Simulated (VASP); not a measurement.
# TiAl, partial densities around the Fermi level: which settings are enough?

TiAl, P4/mmm (no. 123), 2 atoms in the cell. PBE, partial densities in energy windows; PAW potentials Ti_sv, Al (PBE set). VASP 6.6.1.

Wanted: states in the windows, as if all were filled within 5 %; shares of the elements in the window within 0.02.

POSCAR:
```
TiAl
1.0
    2.8373000000      0.0000000000      0.0000000000
    0.0000000000      2.8373000000      0.0000000000
    0.0000000000      0.0000000000      4.0591000000
Ti Al
1 1
Direct
    0.0000000000      0.0000000000      0.0000000000
    0.5000000000      0.5000000000      0.5000000000
```

The series start from k mesh: 12 × 12 × 8; Cutoff ENCUT (eV): 500; Smearing SIGMA (eV): 0.05. Each series keeps the choices made before it, and each single choice may use up half of a tolerance. Times cover all steps of a run.

## k mesh

| k mesh | States in the windows, as if all were filled, largest deviation against the largest value | Shares of the elements in the window, largest deviation | Time (s) |
|---|---|---|---|
| 5 × 5 × 4 | 7.5 % | 0.015 | 16 |
| 8 × 8 × 6 | 11 % | 0.020 | 25 |
| 12 × 12 × 8 | 1.1 % | 0.009 | 45 |
| 16 × 16 × 12 | 2.1 % | 0.010 | 107 |
| 23 × 23 × 16 (reference) | 0 % | 0.000 | 186 |

Chosen: 23 × 23 × 16; the next looser run is off by more than half of the tolerance, so convergence isn't shown beyond this value.

## Cutoff ENCUT (eV)

| Cutoff ENCUT (eV) | States in the windows, as if all were filled, largest deviation against the largest value | Shares of the elements in the window, largest deviation | Time (s) |
|---|---|---|---|
| 300 | 0.43 % | 0.001 | 67 |
| 400 | 0 % | 0.000 | 152 |
| 500 | 0.00038 % | 0.000 | 186 |
| 700 (reference) | 0 % | 0.000 | 222 |

Chosen: 300, the loosest value from which every tighter one stays within half of the tolerance.

## Smearing SIGMA (eV)

| Smearing SIGMA (eV) | States in the windows, as if all were filled, largest deviation against the largest value | Shares of the elements in the window, largest deviation | Time (s) |
|---|---|---|---|
| 0.2 | 1.7 % | 0.004 | 61 |
| 0.05 | 0.14 % | 0.000 | 67 |
| 0.02 (reference) | 0 % | 0.000 | 63 |

Chosen: 0.2.

These runs use the 23 × 23 × 16 mesh, and narrower widths need denser meshes.

The looser choice saves no time here (61 s against 63 s for 0.02).

## All choices together

| Input | States in the windows, as if all were filled, largest deviation against the largest value | Shares of the elements in the window, largest deviation | Time (s) |
|---|---|---|---|
| program defaults, k points 0.5 per Å apart (naive) | 13 % | 0.011 | 5.4 |
| chosen settings | 2 % | 0.004 | 61 |
| reference settings throughout | 0 % | 0.000 | 210 |

The chosen settings stay within the tolerance of the reference run, but the reference itself isn't shown to be converged in: k mesh.

The naive input against the chosen one: 5 × 5 × 4 k points instead of 23 × 23 × 16; PREC left to the program instead of Accurate; ENCUT left to the program instead of 300; EDIFF left to the program instead of 1e-6; ISMEAR left to the program instead of 0; SIGMA left to the program instead of 0.2; LASPH left to the program instead of yes; LMAXMIX left to the program instead of 4.

Values of the reference run: States in the windows, as if all were filled: 0.9683, 1.804, 1.461, 2.659 electrons a cell; Shares of the elements in the window: 0.8111, 0.1889, 0.7839, 0.2161, 0.8195, 0.1805, 0.8688, 0.1312.

## The input

INCAR.step1:
```
SYSTEM = TiAl
PREC = Accurate
ENCUT = 300
EDIFF = 1E-6
ISMEAR = 0
SIGMA = 0.2
LASPH = .TRUE.
LREAL = .FALSE.
ALGO = Normal
NELM = 120
LWAVE = .TRUE.
LCHARG = .FALSE.
NBANDS = 18
KPAR = 2
GGA = PE
LMAXMIX = 4
```

INCAR.step2, as INCAR.step1 but for:
```
- LWAVE = .TRUE.
- KPAR = 2
+ ISTART = 1
+ LWAVE = .FALSE.
+ LPARD = .TRUE.
+ NBMOD = -3
+ EINT = -0.25 0.25
```

INCAR.step3, as INCAR.step2 but for:
```
- EINT = -0.25 0.25
+ EINT = -1 0
```

INCAR.step4 to INCAR.step5 change the same tag again: EINT = 0 1, 1 2.

KPOINTS:
```
Automatic mesh
0
Gamma
  23 23 16
  0 0 0
```

Commands (each step's output is kept before the next begins):
```
cat potpaw_PBE.64/Ti_sv/POTCAR potpaw_PBE.64/Al/POTCAR > POTCAR
cp INCAR.step1 INCAR
mpirun -np 2 vasp_std > vasp.out
cp INCAR.step2 INCAR
mpirun -np 1 vasp_std > vasp.out
cp INCAR.step3 INCAR
mpirun -np 1 vasp_std > vasp.out
cp INCAR.step4 INCAR
mpirun -np 1 vasp_std > vasp.out
cp INCAR.step5 INCAR
mpirun -np 1 vasp_std > vasp.out
```

The chosen input took VASP 6.6.1 61 s on up to 2 cores (Intel Xeon Platinum 8259CL @ 2.50GHz (Skylake/Cascade Lake)), a shared host.
